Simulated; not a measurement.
A run of the program is set up as follows.

input.yaml

```yaml
crystal:
  lattice:
    - [2.34185, -1.7113, 0.0]
    - [2.34185, 1.7113, 0.0]
    - [-0.8500274268, 0.0, 5.0578693947]
  atoms:
    - { symbol: Cu, position: [0.5, 0.0, 0.5] }
    - { symbol: Cu, position: [0.0, 0.5, 0.0] }
    - { symbol: O, position: [0.4184, 0.5816, 0.75] }
    - { symbol: O, position: [0.5816, 0.4184, 0.25] }
hamiltonian:
  xc: pbe
  pseudopotentials: { kind: paw }
kpoints:
  mp_grid: { grid: [10, 10, 5] }
scf:
  occupations: { method: gaussian, width: 0.03 }
output:
  forces: true
  stress: true
  eigenvalues: true
```

Potentials or basis: built-in PAW.

The run is started by

```console
$ dft run input.yaml --threads 2 --pin off --max-ram 5632MiB --backend cpu --events-out ev --progress --plain --runs-dir out
```

**Question.** Predict the band gap on the k mesh.

**Answer.** None (metal or under the smearing width).

**Question.** Estimate the largest force.

**Answer.** 0.261 eV/Å.

**Question.** Estimate the pressure.

**Answer.** 5.7 GPa.

Forces in eV/Å, atoms in the order of the input:
```
Cu   0.000  0.000  0.000
Cu   0.000  0.000  0.000
O    0.000 -0.261  0.000
O    0.000  0.261  0.000
```

Caveat: the pressure holds a Pulay correction of +0.7 GPa for the finite cutoff; the run has no spin polarisation; semilocal functionals often make such compounds metallic where correlation or magnetic order opens a gap, which also shifts bond lengths. With open d or f shells a metallic result of PBE can be an artefact of self-interaction; +U or a hybrid may open a gap.

Time and hardware: the PBE single point behind this (4 atoms in its input) took 9.5 s of wall time on 2 threads of Intel Xeon at 2.5 GHz (Skylake/Cascade Lake), with a peak memory of 0.43 GiB. The host was shared, and the program was a development build.
